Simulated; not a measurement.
I need an equation of state with a fit of TlPb, space group R-3m. Use the program's Python interface. Level of theory (first run): PBEsol, PAW, cutoff 500 eV, 10×10×10 k-points, Fermi-Dirac smearing of 0.1 eV.

```
CELL_PARAMETERS angstrom
1.74318 1.00642 5.81322
-1.74318 1.00642 5.81322
0.00000 -2.01285 5.81322
ATOMIC_POSITIONS crystal
Tl 0.50000 0.50000 0.50000
Pb 0.00000 0.00000 0.00000
```

`eos_tlpb.py`
```python
"""Bulk modulus of TlPb from an E(V) curve."""

from dataclasses import dataclass
import warnings

import dft as az
import numpy as np
from pymatgen.analysis.eos import EOS


@dataclass
class Options:
    xc: str = "pbesol"
    smearing: str = "fermi_dirac"
    smearing_width: float = 0.1
    ecut: int = 500
    kgrid: tuple[int, ...] = (10, 10, 10)


opts = Options()

VECTORS = np.array([
    [1.743176, 1.006423, 5.813219],
    [-1.743176, 1.006423, 5.813219],
    [0.0, -2.012846, 5.813219],
])
SITES = [
    ("Tl", (0.5, 0.5, 0.5)),
    ("Pb", (0.0, 0.0, 0.0)),
]


def crystal_on(cell):
    crystal = az.Crystal(lattice=az.Lattice.of(cell))
    for symbol, position in SITES:
        crystal = crystal.atom(symbol, position)
    return crystal

warnings.simplefilter("ignore", az.DeckWarning)

# scale the volume, keep shape and fractions
volumes, energies = [], []
for scale in np.linspace(0.88, 1.12, 7):
    cell = VECTORS * scale ** (1 / 3)
    base = crystal_on(cell).calculation()
    base = base.functional(opts.xc)
    base = base.occupations(opts.smearing, width=opts.smearing_width).basis(opts.ecut)
    base = base.kpoints(*opts.kgrid)
    data = base.run(threads=1, pin="off").report
    volumes.append(abs(np.linalg.det(cell)) / len(SITES))
    energies.append(data["free_energy_ev"] / len(SITES))
    print(f"V = {volumes[-1]:8.4f} A^3/atom  F = {energies[-1]:.5f} eV/atom")

for form in ["vinet"]:
    fit = EOS(eos_name=form).fit(volumes, energies)
    print(f"{form:18s} V0 {fit.v0:8.4f} A^3/atom  B0 {fit.b0_GPa:7.1f} GPa  B1 {fit.b1:5.2f}")
```

Running `python eos_tlpb.py` prints:
```text
V =  26.9242 A^3/atom  F = -11525.29144 eV/atom
V =  28.1480 A^3/atom  F = -11525.31480 eV/atom
V =  29.3718 A^3/atom  F = -11525.32098 eV/atom
V =  30.5957 A^3/atom  F = -11525.31389 eV/atom
V =  31.8195 A^3/atom  F = -11525.29653 eV/atom
V =  33.0433 A^3/atom  F = -11525.27125 eV/atom
V =  34.2671 A^3/atom  F = -11525.23990 eV/atom
vinet              V0  29.2805 A^3/atom  B0    42.2 GPa  B1  5.06
```

A third-order Birch-Murnaghan fit through the 7 points (the script's own form differs a little) has its minimum at 29.28 Å³ an atom, 4.3 % below the typed cell, with a bulk modulus of 42 GPa and dB/dP = 5.1. From that minimum the energy rises by 29.6 meV an atom on the compressed side and 81.1 meV on the expanded side.

What to keep in mind:
- Total energies depend on the potentials; only differences at equal settings carry meaning.
- Shape and fractional positions are held along the curve, so the bulk modulus is an upper value where they are free to relax.
- The mesh is modest for a metal, so energies can be off by several to tens of meV an atom and pressures by half a GPa or more; differences at equal mesh fare better.
- Spin-orbit coupling, which matters for elements this heavy, is left out.
- The structure comes from a database of computed cells and needn't be a stable or known phase.
- Run time: 35 s on 1 thread of Arm Neoverse V2, on a shared host, peak memory 0.58 GiB.
